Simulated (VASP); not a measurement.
# Cu2O (Cuprite) (Pn-3m) in VASP: a series of runs

Aim: see how the results for Cu2O (Cuprite) move with the level of theory and the settings. Levels: RPBE+D3(BJ), RPBE+D4, revPBE+D3. Tasks: relaxation of cell and atoms.

Everything below comes from runs of VASP 6.6.1. Logs are shortened: lines on timing, memory, paths and dates and some standing lists are left out, and cuts for length are marked.

## Step 1: Starting point

It takes space group Pn-3m (No. 224, cubic). Conventional cell: a = 4.260 Å, b = 4.260 Å, c = 4.260 Å, α = 90.00°, β = 90.00°, γ = 90.00°. Cu (site symmetry -3m) has 2 O at 1.84 Å as nearest neighbours. O (site symmetry -43m) is surrounded by 4 Cu at 1.84 Å.

## Step 2: Relaxation of cell and atoms, RPBE+D3(BJ)

INCAR reads:

```
SYSTEM = Cu2O
PREC = Accurate
ENCUT = 600
EDIFF = 1E-6
ISMEAR = -1
SIGMA = 0.05
LREAL = .FALSE.
LASPH = .TRUE.
NELM = 80
ALGO = Fast
ISIF = 3
LWAVE = .FALSE.
LCHARG = .FALSE.
GGA = RP
IVDW = 12
IBRION = 2
NSW = 40
EDIFFG = -0.01
```

KPOINTS reads:

```
Automatic mesh
0
G
  6 6 6
  0 0 0
```

POSCAR reads:

```
Cu2O
1.0
    4.2600000000      0.0000000000      0.0000000000
    0.0000000000      4.2600000000      0.0000000000
    0.0000000000      0.0000000000      4.2600000000
Cu O
4 2
Direct
    0.7500000000      0.2500000000      0.7500000000
    0.7500000000      0.7500000000      0.2500000000
    0.2500000000      0.7500000000      0.7500000000
    0.2500000000      0.2500000000      0.2500000000
    0.5000000000      0.5000000000      0.5000000000
    0.0000000000      0.0000000000      0.0000000000
```

Potentials or basis: VASP PAW PBE potentials, release 64 (Cu, O).

On the command line:

```console
$ cat potpaw_PBE.64/Cu/POTCAR potpaw_PBE.64/O/POTCAR > POTCAR
$ mpirun -np 1 vasp_std > vasp.out
```

OUTCAR:

```text
SYSTEM = Cu2O
   PREC = Accurate
   ENCUT = 600
   EDIFF = 1E-6
   ISMEAR = -1
   LREAL = .FALSE.
   LASPH = .TRUE.
   NELM = 80
   ISIF = 3
   GGA = RP
   IVDW = 12
   IBRION = 2
   NSW = 40
   EDIFFG = -0.01
 IVDW          = 12

 ion  position               nearest neighbor table
   1  0.750  0.250  0.750-   5 1.84   6 1.84
   2  0.750  0.750  0.250-   5 1.84   6 1.84
   3  0.250  0.750  0.750-   5 1.84   6 1.84
   4  0.250  0.250  0.250-   5 1.84   6 1.84
   5  0.500  0.500  0.500-   1 1.84   2 1.84   3 1.84   4 1.84
   6  0.000  0.000  0.000-   1 1.84   2 1.84   3 1.84   4 1.84

  LATTYP: Found a simple cubic cell.
 ALAT       =     4.2600000000

  Lattice vectors:

 A1 = (   4.2600000000,   0.0000000000,   0.0000000000)
 A2 = (   0.0000000000,   4.2600000000,   0.0000000000)
 A3 = (   0.0000000000,   0.0000000000,   4.2600000000)

Analysis of symmetry for initial positions (statically):
=====================================================================
 Subroutine PRICEL returns:
 Original cell was already a primitive cell.

 Routine SETGRP: Setting up the symmetry group for a
 simple cubic supercell.

 Subroutine GETGRP returns: Found 48 space group operations
 (whereof 24 operations were pure point group operations)
 out of a pool of 48 trial point group operations.

The static configuration has the point symmetry T_d .
 The point group associated with its full space group is O_h .

Analysis of symmetry for dynamics (positions and initial velocities):
=====================================================================
 Subroutine PRICEL returns:
 Original cell was already a primitive cell.

 Routine SETGRP: Setting up the symmetry group for a
 simple cubic supercell.

 Subroutine GETGRP returns: Found 48 space group operations
 (whereof 24 operations were pure point group operations)
 out of a pool of 48 trial point group operations.

The dynamic configuration has the point symmetry T_d .
 The point group associated with its full space group is O_h .

 Subroutine INISYM returns: Found 48 space group operations
 (whereof 24 operations are pure point group operations),
 and found     1 'primitive' translations

----------------------------------------------------------------------------------------

                                     Primitive cell

  volume of cell :      77.3088

  direct lattice vectors                    reciprocal lattice vectors
     4.260000000  0.000000000  0.000000000     0.234741784  0.000000000  0.000000000
     0.000000000  4.260000000  0.000000000     0.000000000  0.234741784  0.000000000
     0.000000000  0.000000000  4.260000000     0.000000000  0.000000000  0.234741784

  length of vectors
     4.260000000  4.260000000  4.260000000     0.234741784  0.234741784  0.234741784

  position of ions in fractional coordinates (direct lattice)
     0.750000000  0.250000000  0.750000000
     0.750000000  0.750000000  0.250000000
     0.250000000  0.750000000  0.750000000
     0.250000000  0.250000000  0.250000000
     0.500000000  0.500000000  0.500000000
     0.000000000  0.000000000  0.000000000

  ion indices of the primitive-cell ions
   primitive index   ion index
                 1           1
                 2           2
                 3           3
                 4           4
                 5           5
                 6           6

----------------------------------------------------------------------------------------

 KPOINTS: Automatic mesh

Automatic generation of k-mesh.
 Grid dimensions read from file:
 generate k-points for:    6    6    6

 Generating k-lattice:

  Cartesian coordinates                     Fractional coordinates (reciprocal lattice)
     0.039123631  0.000000000  0.000000000     0.166666667  0.000000000  0.000000000
     0.000000000  0.039123631  0.000000000     0.000000000  0.166666667  0.000000000
     0.000000000  0.000000000  0.039123631     0.000000000  0.000000000  0.166666667

  Length of vectors
     0.039123631  0.039123631  0.039123631

  Shift w.r.t. Gamma in fractional coordinates (k-lattice)
     0.000000000  0.000000000  0.000000000

 Subroutine IBZKPT returns following result:
 ===========================================

 Found     20 irreducible k-points:

 Following reciprocal coordinates:
            Coordinates               Weight
  0.000000  0.000000  0.000000      1.000000
  0.166667  0.000000  0.000000      6.000000
  0.333333  0.000000  0.000000      6.000000
  0.500000  0.000000  0.000000      3.000000
  0.166667  0.166667  0.000000     12.000000
  0.333333  0.166667  0.000000     24.000000
[... 12 lines left out ...]
  0.500000  0.500000  0.333333      6.000000
  0.500000  0.500000  0.500000      1.000000
   k-points           NKPTS =     20   k-points in BZ     NKDIM =     20   number of bands    NBANDS=     33
   number of dos      NEDOS =    301   number of ions     NIONS =      6
   total plane-waves  NPLWV =  46656
   dimension x,y,z NGX =    36 NGY =   36 NGZ =   36
   dimension x,y,z NGXF=    72 NGYF=   72 NGZF=   72
   ions per type =               4   2
   NGX,Y,Z   is equivalent  to a cutoff of  14.05, 14.05, 14.05 a.u.
   NGXF,Y,Z  is equivalent  to a cutoff of  28.10, 28.10, 28.10 a.u.
 SYSTEM =  Cu2O
   PREC   = accura    normal or accurate (medium, high low for compatibility)
   ISTART =      0    job   : 0-new  1-cont  2-samecut
   ICHARG =      2    charge: 1-file 2-atom 10-const
   ISPIN  =      1    spin polarized calculation?
   LNONCOLLINEAR =      F non collinear calculations
   LSORBIT =      F    spin-orbit coupling
   LASPH  =      T    aspherical Exc in radial PAW
   ENCUT  =  600.0 eV  44.10 Ry    6.64 a.u.   8.51  8.51  8.51*2*pi/ulx,y,z
   NELM   =     80;   NELMIN=  2; NELMDL= -5     # of ELM steps
   EDIFF  = 0.1E-05   stopping-criterion for ELM
   LREAL  =      F    real-space projection
   EDIFFG = -.1E-01   stopping-criterion for IOM
   NSW    =     40    number of steps for IOM
   IBRION =      2    ionic relax: 0-MD 1-quasi-New 2-CG
   NFREE  =      1    steps in history (QN), initial steepest desc. (CG)
   ISIF   =      3    stress and relaxation
   ISYM   =      2    0-nonsym 1-usesym 2-fastsym
   POTIM  = 0.5000    time-step for ionic-motion
   TEBEG  =    0.0;   TEEND  =   0.0 temperature during run
   PSTRESS=    0.0 pullay stress
   NELECT =      56.0000    total number of electrons
   NUPDOWN=      -1.0000    fix difference up-down
   EMIN   =  10.00;   EMAX   =-10.00  energy-range for DOS
   EFERMI =   0.00;   METHOD = LEGACY
   ISMEAR =    -1;   SIGMA  =   0.05  broadening in eV -4-tet -1-fermi 0-gaus
   EFERMI_NEDOS =   21; number of points for ismear=-14 and -15
   IALGO  =     68    algorithm
   IMIX   =      4    mixing-type and parameters
     AMIX     =   0.40;   BMIX     =  1.00
     AMIX_MAG =   1.60;   BMIX_MAG =  1.00
  volume/ion in A,a.u.               =      12.88        86.95
  Fermi-wavevector in a.u.,A,eV,Ry     =   1.470261  2.778391 29.411289  2.161669
  Thomas-Fermi vector in A             =   2.585540
   LORBIT       =      0    0 simple, 1 ext, 2 COOP (PROOUT), +10 PAW based schemes
   GGA     = RP    functional components
   LHFCALC =     F    Hartree Fock is set to
   AEXX    =    0.0000 exact exchange contribution
   IVDW    =    12    specifies the selected vdW correction
   LEPSILON=     F    determine dielectric tensor
   LRPA    =     F    only Hartree local field effects (RPA)
 conjugate gradient relaxation of ions
 non-spin polarized calculation
 RMM-DIIS sequential band-by-band and
  energy-cutoff  :      600.00
  volume of cell :       77.31
 maximum number of plane-waves:      2601
 NGX is ok and might be reduce to    36
   NGX = 17   NGY = 17   NGZ = 17

--------------------------------------- Ionic step        1  -------------------------------------------

 number of electron      55.9999976 magnetization

 Free energy of the ion-electron system (eV)
  ---------------------------------------------------
  ext. energy  EPLUGINS =         0.00000000
  ---------------------------------------------------
  free energy    TOTEN  =       -24.62711423 eV

  energy without entropy =      -24.62703453  energy(sigma->0) =      -24.62707438

------------------------ aborting loop because EDIFF is reached ----------------------------------------

 Edisp (eV)   -7.97441

 E8    (eV) :    -4.8350

  FORCE on cell =-STRESS in cart. coord.  units (eV):
  Direction    XX          YY          ZZ          XY          YZ          ZX
  --------------------------------------------------------------------------------------
  -------------------------------------------------------------------------------------
  Total      -6.50964    -6.50964    -6.50964     0.00000    -0.00000     0.00000
  in kB    -134.90833  -134.90833  -134.90833     0.00000    -0.00000     0.00000
  external pressure =     -134.91 kB  Pullay stress =        0.00 kB
[... 69 lines left out ...]
  energy  without entropy=      -32.8339213248  energy(sigma->0) =      -32.83394051

--------------------------------------- Ionic step        3  -------------------------------------------

 number of electron      56.0000003 magnetization

 Free energy of the ion-electron system (eV)
  ---------------------------------------------------
  ext. energy  EPLUGINS =         0.00000000
  ---------------------------------------------------
  free energy    TOTEN  =       -23.85435179 eV

  energy without entropy =      -23.85434251  energy(sigma->0) =      -23.85434715

 E-fermi :   6.6265     XC(G=0): -11.4448

 val. band max:        6.1917877163   @ k =   0.0000   0.0000   0.0000
 cond. band min:       6.9880823211   @ k =   0.0000   0.0000   0.0000
 fundamental gap:      0.7962946048
 Fermi energy:         6.6264695962

 k-point     1 :       0.0000    0.0000    0.0000
  band No.  band energies     occupation
      1     -14.9935      2.00000
      2     -14.0442      2.00000
      3      -2.0045      2.00000
      4      -2.0045      2.00000
      5      -2.0045      2.00000
      6       0.6330      2.00000
[... 746 lines left out ...]
  FREE ENERGIE OF THE ION-ELECTRON SYSTEM (eV)
  ---------------------------------------------------
  free  energy   TOTEN  =       -32.9582057650 eV

  energy  without entropy=      -32.9581964890  energy(sigma->0) =      -32.95820113

 reached required accuracy - stopping structural energy minimisation
```

Wall time 2.6 min (1 thread of Intel Xeon Platinum 8488C (Sapphire Rapids), shared host); peak memory 0.24 GiB.

What came out:

```
Free energy                            : -32.9582 eV
Relaxed volume                         : 11.61 Å³/atom
Relaxed cell                           : a = 4.115 Å, b = 4.115 Å, c = 4.115 Å, α = 90.00°, β = 90.00°, γ = 90.00°
Space group after relaxing (to 0.05 Å) : Pn-3m (No. 224)
Energy gained by relaxing              : 59.4 meV/atom
Ionic steps                            : 3
Pressure after relaxing                : -0.1 GPa
Band gap on the k mesh                 : 0.80 eV, direct
Dispersion energy per atom             : -1.517 eV
```

Step by step:
```tsv
step	energy change (eV)	largest force (eV/Å)	pressure (GPa)	volume (Å³)
1	0.0000	0.0000	-13.49	77.31
2	-0.2324	0.0000	10.89	65.79
3	-0.3567	0.0000	-0.07	69.68
```

Final structure:
```xyz
6
Lattice="4.1150 0.0000 0.0000 0.0000 4.1150 0.0000 0.0000 0.0000 4.1150" Properties=species:S:1:pos:R:3 pbc="T T T"
Cu    3.0863    1.0288    3.0863
Cu    3.0863    3.0863    1.0288
Cu    1.0288    3.0863    3.0863
Cu    1.0288    1.0288    1.0288
O     2.0575    2.0575    2.0575
O     0.0000    0.0000    0.0000
```

Caveat: the PAW data sets were made with another functional, which shifts forces and pressure a little. A k mesh can miss the band edges.

## Step 3: Relaxation of cell and atoms, RPBE+D4

INCAR reads:

```
ALGO     = Normal         # electronic algorithm
EDIFF    = 1E-6           # SCF threshold, eV
EDIFFG   = -0.01          # ionic threshold
ENCUT    = 600            # plane-wave cutoff, eV
GGA      = RP             # functional
IBRION   = 2              # ionic algorithm
ISIF     = 3              # what is computed and relaxed
ISMEAR   = -1             # smearing method
IVDW     = 13             # dispersion correction
LASPH    = True           # aspherical terms in the spheres
LCHARG   = False          # write CHGCAR
LREAL    = False          # projectors in reciprocal space
LWAVE    = False          # write WAVECAR
NELM     = 60             # most SCF steps
NSW      = 60             # ionic steps
PREC     = Accurate       # precision mode
SIGMA    = 0.05           # smearing width, eV
```

KPOINTS reads:

```
k-points
0
Gamma
  6 6 6
```

POSCAR is that of step 2.

Potentials or basis: VASP PAW PBE potentials, release 64 (Cu, O).

On the command line:

```console
$ cat potpaw_PBE.64/Cu/POTCAR potpaw_PBE.64/O/POTCAR > POTCAR
$ mpirun -np 1 vasp_std > vasp.out
```

It took 1.7 min on 1 thread of Intel Xeon Platinum 8488C (Sapphire Rapids), shared host; peak memory 0.23 GiB.

Results (log left out):

| Property | Result |
| --- | --- |
| Free energy | -28.7856 eV |
| Relaxed volume | 12.92 Å³/atom |
| Relaxed cell | a = 4.264 Å, b = 4.264 Å, c = 4.264 Å, α = 90.00°, β = 90.00°, γ = 90.00° |
| Space group after relaxing (to 0.05 Å) | Pn-3m (No. 224) |
| Energy gained by relaxing | 0.0 meV/atom |
| Ionic steps | 3 |
| Pressure after relaxing | 0.0 GPa |
| Band gap on the k mesh | 0.54 eV, direct |
| Dispersion energy per atom | -0.691 eV |

Step by step:
| step | energy change (eV) | largest force (eV/Å) | pressure (GPa) | volume (Å³) |
| --- | --- | --- | --- | --- |
| 1 | 0.0000 | 0.0000 | 0.52 | 77.31 |
| 2 | 0.0000 | 0.0000 | -0.37 | 77.77 |
| 3 | -0.0002 | 0.0000 | 0.02 | 77.52 |

Final structure:
```
CELL_PARAMETERS angstrom
4.26382 0.00000 0.00000
0.00000 4.26382 0.00000
0.00000 0.00000 4.26382
ATOMIC_POSITIONS crystal
Cu 0.75000 0.25000 0.75000
Cu 0.75000 0.75000 0.25000
Cu 0.25000 0.75000 0.75000
Cu 0.25000 0.25000 0.25000
O 0.50000 0.50000 0.50000
O 0.00000 0.00000 0.00000
```

Levels at points of the mesh, in eV from the valence-band top:
| k point | band 24 | band 25 | band 26 | band 27 | band 28 | band 29 | band 30 | band 31 | band 32 | band 33 |
| --- | --- | --- | --- | --- | --- | --- | --- | --- | --- | --- |
| (0.00, 0.00, 0.00) | -1.58 | -1.58 | 0.00 | 0.00 | 0.00 | 0.54 | 1.27 | 1.27 | 7.98 | 7.98 |
| (0.50, 0.00, 0.00) | -1.69 | -1.20 | -1.20 | -0.39 | -0.39 | 2.27 | 2.27 | 4.25 | 4.25 | 7.47 |
| (0.50, 0.50, 0.00) | -1.47 | -1.21 | -1.21 | -0.65 | -0.65 | 1.94 | 1.94 | 3.86 | 3.86 | 6.86 |
| (0.50, 0.50, 0.50) | -1.63 | -0.98 | -0.57 | -0.57 | -0.57 | 2.48 | 2.48 | 2.48 | 4.91 | 4.91 |

Caveat: the PAW data sets were made with another functional, which shifts forces and pressure a little. A hybrid or GW would open this gap; RPBE tends to underestimate it.

(Part 1 of 2 ends here.)
